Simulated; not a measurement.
**An input for SbICl8**

```yaml
crystal:
  lattice:
    - [6.98, 0.0, 0.0]
    - [0.0, 6.98, 0.0]
    - [0.0, 0.0, 24.2]
  atoms:
    - { symbol: Sb, position: [0.239, 0.001, 0.0] }
    - { symbol: Sb, position: [0.999, 0.239, 0.25] }
    - { symbol: Sb, position: [0.761, 0.999, 0.5] }
    - { symbol: Sb, position: [0.001, 0.761, 0.75] }
    - { symbol: I, position: [0.754, 0.848, 0.1225] }
    - { symbol: I, position: [0.152, 0.754, 0.3725] }
    - { symbol: I, position: [0.246, 0.152, 0.6225] }
    - { symbol: I, position: [0.848, 0.246, 0.8725] }
    - { symbol: Cl, position: [0.263, 0.756, 0.065] }
    - { symbol: Cl, position: [0.244, 0.263, 0.315] }
    - { symbol: Cl, position: [0.737, 0.244, 0.565] }
    - { symbol: Cl, position: [0.756, 0.737, 0.815] }
    - { symbol: Cl, position: [0.4, 0.214, 0.058] }
    - { symbol: Cl, position: [0.786, 0.4, 0.308] }
    - { symbol: Cl, position: [0.6, 0.786, 0.558] }
    - { symbol: Cl, position: [0.214, 0.6, 0.808] }
    - { symbol: Cl, position: [0.076, 0.519, 0.204] }
    - { symbol: Cl, position: [0.481, 0.076, 0.454] }
    - { symbol: Cl, position: [0.924, 0.481, 0.704] }
    - { symbol: Cl, position: [0.519, 0.924, 0.954] }
    - { symbol: Cl, position: [0.18, 0.057, 0.193] }
    - { symbol: Cl, position: [0.943, 0.18, 0.443] }
    - { symbol: Cl, position: [0.82, 0.943, 0.693] }
    - { symbol: Cl, position: [0.057, 0.82, 0.943] }
    - { symbol: Cl, position: [0.781, 0.579, 0.066] }
    - { symbol: Cl, position: [0.421, 0.781, 0.316] }
    - { symbol: Cl, position: [0.219, 0.421, 0.566] }
    - { symbol: Cl, position: [0.579, 0.219, 0.816] }
    - { symbol: Cl, position: [0.724, 0.182, 0.19] }
    - { symbol: Cl, position: [0.818, 0.724, 0.44] }
    - { symbol: Cl, position: [0.276, 0.818, 0.69] }
    - { symbol: Cl, position: [0.182, 0.276, 0.94] }
    - { symbol: Cl, position: [0.942, 0.11, 0.04] }
    - { symbol: Cl, position: [0.89, 0.942, 0.29] }
    - { symbol: Cl, position: [0.058, 0.89, 0.54] }
    - { symbol: Cl, position: [0.11, 0.058, 0.79] }
    - { symbol: Cl, position: [0.57, 0.688, 0.186] }
    - { symbol: Cl, position: [0.312, 0.57, 0.436] }
    - { symbol: Cl, position: [0.43, 0.312, 0.686] }
    - { symbol: Cl, position: [0.688, 0.43, 0.936] }
kpoints:
  mp_grid: { grid: [4, 4, 2], kspacing: 0.3 }
scf:
  occupations: { method: fermi_dirac, width: 0.02 }
  max_iter: 50
hamiltonian:
  xc: pbe
  pseudopotentials: { kind: paw }
output:
  forces: true
  stress: true
  populations: true
  efg:
    quadrupole_moments_barn: { Sb: -0.543, I: -0.68822, Cl: -0.08112 }
    contact_densities: true
```

```sh
dft run input.yaml --threads 1 --pin off --max-ram 3072MiB --backend cpu --events-out ev --progress --plain --runs-dir out
```

Problem. What happens when this input is run?

Solution. The program refused the input. The input holds both a mesh and a spacing. The program says:

```
Error: invalid value for `kpoints.mp_grid.kspacing`: mutually exclusive with `grid` — set one or the other
```

Against a sound input the change was `kpoints.mp_grid.kspacing`: not typed → 0.3; `scf.max_iter`: not typed → 50.

With the sound settings the run converges and gives V_zz (10²¹ V/m²) Sb -7.89 (η 0.45), I -173.5 (η 0.12), Cl9 25.2 (η 0.08), Cl13 26.7 (η 0.04), Cl17 26.0 (η 0.09), Cl21 26.2 (η 0.06), among others; a site carries the number of its first atom in the input. The largest force is 1.8 eV/Å, so the atoms aren't at the calculated equilibrium and relaxing them would move these values. Without spin–orbit coupling the gradients at and beside I can be off by some per cent, at some sites by more. With these PAW files V_zz is typically within 2 to 3 % of all-electron values, but misses above 10 % occur on Sb.
